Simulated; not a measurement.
InGaP₂ (R3m) from a database structure (r2SCAN geometry), in the program:

```
CELL_PARAMETERS angstrom
2.00742 1.15899 6.58486
-2.00742 1.15899 6.58486
0.00000 -2.31797 6.58486
ATOMIC_POSITIONS crystal
In 0.50058 0.50058 0.50058
Ga 0.00022 0.00022 0.00022
P 0.11932 0.11932 0.11932
P 0.62988 0.62988 0.62988
```

G0W0@r2SCAN with 345 empty bands, a screening cutoff of 140 eV and a 4×4×4 mesh (PAW, contour deformation) gives 1.563 eV over the mesh points, from an r2SCAN gap of 1.083 eV; it sums over 363 bands with 337 plane waves in the screening and a wave cutoff of 500 eV. No extrapolation in bands, cutoff or mesh was made for G0W0. The values are computed, spin-unpolarised, and not measurements.

**Question.** Estimate the gap with starting point LDA, with them a wave cutoff of 420 eV.

**Answer.** 1.179 eV (-0.384 eV), from a Kohn-Sham gap of 0.479 eV.

**Question.** Another run gave a Kohn-Sham gap of 0.677 eV and a G0W0 gap of 1.301 eV, summing over 363 bands with 337 plane waves in the screening and a wave cutoff of 420 eV. What was changed?

**Answer.** Starting point PBE, with them a wave cutoff of 420 eV. The Kohn-Sham gap has moved while bands and screening basis stay; the higher wave cutoff is that of a meta-GGA.

Spin-orbit coupling is left out, which matters wherever the heavy atoms make up the band edges.

With a shallow d shell on the cation, G0W0 converges slowly in bands and cutoff, so these values are in doubt.

Timing: 3 timed runs behind this (inputs of 4 atoms) took 8.5 to 9.4 min of wall time each, on 2 threads of Arm Neoverse V1. Launch command: `dft run input.yaml --threads 2 --pin off --max-ram 3686MiB --backend cpu --events-out ev --progress --plain --runs-dir out`. The hosts were shared with other jobs. The program was a development build.
